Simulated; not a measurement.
**A run on SiO2 that went wrong**

Someone meant to compute SiO2 with LDA, plane waves and PAW and wrote this input.

```yaml
crystal:
  lattice:
    - [-2.37405, 2.37405, 3.744]
    - [2.37405, -2.37405, 3.744]
    - [2.37405, 2.37405, -3.744]
  atoms:
    - { symbol: Si, position: [0.0, 0.0, 0.0] }
    - { symbol: Si, position: [0.75, 0.25, 0.5] }
    - { symbol: O, position: [0.99838, 0.625, 0.87338] }
    - { symbol: O, position: [0.375, 0.24838, 0.37338] }
    - { symbol: O, position: [0.75162, 0.125, 0.12662] }
    - { symbol: O, position: [0.875, 0.00162, 0.62662] }
basis:
  ecutwfc: 420
kpoints:
  mp_grid: { grid: [8, 8, 8] }
hamiltonian:
  xc: lda
  hubbard: { sites: [{ species: Si, l: d, u_eff: 4.0 }] }
scf:
  occupations: { method: gaussian, width: 0.02 }
output:
  forces: true
  stress: true
  eigenvalues: true
```

Command:

```bash
dft run input.yaml --threads 1 --pin off --max-ram 2560MiB --backend cpu --events-out ev --progress --plain --runs-dir out
```

Output, shortened:

```text
Error: inconsistent input (hamiltonian.hubbard.sites[].l, hamiltonian.hubbard.sites[].shell): the file of Si doesn't list 3d, and it can't be added: PBE doesn't bind the shell 3d of the free atom, whose level lies at +0.59 eV. Type an atom or ion with it (hamiltonian.pseudopotentials.projection_atoms), take another file or name another shell
```

Problem. Why did this happen?

Solution. The fault is a Hubbard U on a shell that the atom lacks. The term needs an orbital to project on. The cure is the entry removed.

The change to the input:

```diff
 hamiltonian:
-  hubbard: { sites: [{ species: Si, l: d, u_eff: 4.0 }] }
```

The mended run converges, with a pressure of -2.94 GPa, a largest force of 0.288 eV/Å, a gap on the mesh of 5.82 eV.

The mended run took 11 s on 1 thread of Intel(R) Xeon(R) Platinum 8375C CPU @ 2.90GHz (Ice Lake), on a shared host, peak memory 0.4 GiB.

This form isn't the usual stable structure of the compound.